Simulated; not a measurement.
**Cost of a DFT run on B2W**

```yaml
crystal:
  lattice:
    - [3.0151548991, 0.0, 0.0]
    - [-1.5075774496, 2.611200739, 0.0]
    - [0.0, 0.0, 13.9567111]
  atoms:
    - { symbol: B, position: [0.3333333333, 0.6666666667, 0.52328069] }
    - { symbol: B, position: [0.6666666667, 0.3333333333, 0.47671931] }
    - { symbol: B, position: [0.0, 0.0, 0.25] }
    - { symbol: B, position: [0.3333333333, 0.6666666667, 0.97671931] }
    - { symbol: B, position: [0.6666666667, 0.3333333333, 0.25] }
    - { symbol: B, position: [0.6666666667, 0.3333333333, 0.02328069] }
    - { symbol: B, position: [0.3333333333, 0.6666666667, 0.75] }
    - { symbol: B, position: [0.0, 0.0, 0.75] }
    - { symbol: W, position: [0.3333333333, 0.6666666667, 0.13557818] }
    - { symbol: W, position: [0.6666666667, 0.3333333333, 0.63557818] }
    - { symbol: W, position: [0.3333333333, 0.6666666667, 0.36442182] }
    - { symbol: W, position: [0.6666666667, 0.3333333333, 0.86442182] }
kpoints:
  mp_grid: { grid: [13, 13, 3] }
scf:
  occupations: { method: fermi_dirac, width: 0.05 }
hamiltonian:
  xc: pbe
  pseudopotentials: { kind: paw, frozen_core: stored }
output:
  forces: true
  stress: true
  populations: true
  efg: { quadrupole_moments_barn: { B: 0.04059 } }
```

```sh
dft run input.yaml --threads 1 --pin off --max-ram 3072MiB --backend cpu --events-out ev --progress --plain --runs-dir out
```

It runs on 1 thread of Intel Xeon Platinum 8488C (Sapphire Rapids) (x86_64; 16 cores open to the job, memory cap 3.0 GiB, no GPU), a shared host with a load of 0.4 a core.

Question: How much time and memory should be set aside?

Answer: About 14 s of wall time (14 s of CPU time) and 0.53 GiB. The run holds 80 valence electrons in 52 bands, about 2111 plane waves a k-point and 42 irreducible k-points, and took 7 SCF iterations. Times on a shared host vary by tens of per cent.
